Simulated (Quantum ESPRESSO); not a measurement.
**RbBi under changes of volume**

One of the cells (42.355 Å³/atom); the others are scaled copies at fixed shape and fractional positions:

```xyz
2
Lattice="4.6853 0.0000 0.0000 0.0000 4.6853 0.0000 0.0000 0.0000 3.8589" Properties=species:S:1:pos:R:3 pbc="T T T"
Bi    0.0000    0.0000    0.0000
Rb    2.3426    2.3426    1.9294
```

The cell comes from a database or a generator and needn't be the stable form of this composition.

| Property | Result |
| --- | --- |
| Program | Quantum ESPRESSO 7.5 |
| Functional | PBE |
| Potentials or basis | SSSP 1.3 efficiency PBE |
| Cutoff | 816 eV |
| Density cutoff | 5987 eV |
| k mesh | 6 × 6 × 7 |
| Occupations | fermi-dirac, width 0.05 eV |
| Spin | no spin polarisation |

```csv
volume (Å³/atom),energy over the lowest point (meV/atom),pressure (GPa)
39.813,?,?
40.660,0.61,0.2
41.507,0.00,-0.1
42.355,1.14,-0.4
43.202,3.84,-0.7
44.049,7.95,-1.0
44.896,13.31,-1.2
```

Task: What does the run at 39.813 Å³/atom give?

Result: Energy over the lowest point 3.18 meV/atom; pressure 0.6 GPa.

Worked out: A Birch-Murnaghan fit of order 3 (a polynomial in V^(-2/3)) to the other rows has its minimum at 41.37 Å³/atom with B0 = V·E''(V) = 16.4 GPa and B' = 4.4 at fixed shape and positions, which overstates the stiffness. It gives 3.17 meV/atom at 39.813 Å³/atom, against the run's 3.18, and -dE/dV = 0.7 GPa, against 0.6.

Energies are extrapolated to zero smearing.

Cost: 7 timed runs behind this (PBE single point; inputs of 2 atoms) needed 90 s to 1.7 min of wall time each (median 96 s), on one thread of AMD EPYC 7571. Launch command: `OMP_NUM_THREADS=1 pw.x -in pw.in > pw.out`. The hosts were shared with other jobs, which can slow a run.
